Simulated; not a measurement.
Local coordination and C_Q of Zr-91

Level of theory: DFT, PBE, plane waves and PAW, scalar-relativistic, 420 eV cutoff. Q = -176.0 mb (Pyykkö 2018), I = 5/2. The cells come from the COD and the Materials Project (computed, not necessarily observed phases), with the atoms as given or relaxed (PBE, cell held). Calculated pressures reach 2 GPa in size and forces 0.2 eV/Å in them. Spin–orbit coupling is left out, which moves gradients at and beside heavy atoms (Ba, Ce) by some per cent and at some sites by far more. At most two sites a crystal are listed; metals, magnetic cells and gradients under 0.03 × 10²¹ V/m² (0.12 where the gap is under 1 eV) that symmetry doesn't force to zero are left out, and those under about 0.1 are uncertain even in sign.

| crystal | space group | first shell of Zr | C_Q (MHz) | η |
| --- | --- | --- | --- | --- |
| Ca7ZrN6 | Ibam | 4 N at 2.09 Å | -39.3 | 0.10 |
| Mg4ZrN4 | P-1 | 4 N at 2.06–2.13 Å | 53.0 | 0.55 |
| Ba5Zr2N6 | C2/c | 4 N at 2.08–2.13 Å | -56.5 | 0.68 |
| BaSrCeZrO6 | P-1 | 6 O at 2.13–2.15 Å | 10.4 | 0.29 |
| BaSrCeZrO6 | P-1 | 6 O at 2.12–2.15 Å | 11.8 | 0.31 |
| ZrSnF6 | P2/c | 8 F at 2.06–2.28 Å | 21.3 | 0.20 |

By the number of first neighbours, |C_Q| spans 39 to 57 MHz with 4, 10 to 12 MHz with 6.

The crystals are a selection from a larger pool of database entries, not a random sample of it.

Run times: 5 timed runs behind this (inputs of 16 to 28 atoms) took 62 s to 5.8 min of wall time each (median 99 s), on 1 to 2 threads of various AMD EPYC, Arm Neoverse and Intel Xeon processors. Launch command of the longest: `dft run input.yaml --threads 2 --pin off --max-ram 5120MiB --backend cpu --events-out ev --progress --plain --runs-dir out`. The hosts were shared, and the program was a development build.
